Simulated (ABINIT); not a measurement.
A run of ABINIT 10.8.3 (patched build) is set up as follows.

Contents of run.abi:

```
pp_dirpath "./"
pseudos "Tb.LDA_PW-JTH.xml, C.LDA_PW-JTH.xml"

acell 7.6510460187 7.6510460187 7.6510460187
rprim
    -0.4542132324     0.4542132324     0.7664076455
     0.4542132324    -0.4542132324     0.7664076455
     0.4542132324     0.4542132324    -0.7664076455
ntypat 2
znucl 65 6
natom 3
typat 1 2 2
xred
     0.0000000000     0.0000000000     0.0000000000
     0.6040000000     0.6040000000     0.0000000000
     0.3960000000     0.3960000000     0.0000000000

ecut 20.0
pawecutdg 40.0
pawovlp 30

kptopt 1
ngkpt 8 8 8
nshiftk 1
shiftk 0.0 0.0 0.0

ixc 7

nband 22
occopt 3
tsmear 0.00183747

nsppol 2
spinat
     0.0000000000     0.0000000000     6.0000000000
     0.0000000000     0.0000000000     0.0000000000
     0.0000000000     0.0000000000     0.0000000000

nstep 100
tolvrs 1.0e-9

iomode 3
prtwf 0
prteig 0
prtebands 0
enunit 2
prtden 1
prtvha 1
prtvclmb 1
prtpot 1
```

Potentials or basis: JTH PAW LDA v2.0.

Run with:

```sh
$ mpirun --bind-to none -np 4 abinit run.abi > log 2>&1
```

Problem. Estimate the site moments.

Solution. Tb +0.20; C -0.01 μB.

Problem. Estimate the pressure.

Solution. -4.7 GPa.

Forces on the atoms (eV/Å):
```
Tb   0.000  0.000  0.000
C    0.000  0.000 -0.283
C    0.000  0.000  0.283
```

Caveat: the atomic spheres overlap; the magnetic or orbital state may not be the lowest; the moment fell far below its start of 6 μB, so a state of higher moment may lie lower in energy. The state reached can hang on the start; a lower one may exist.

Time and hardware: the LDA single point behind this (3 atoms in its input) took 2.1 min of wall time on 4 MPI ranks of Intel Xeon 6975P-C (Granite Rapids). The host was shared, so the time is rough.
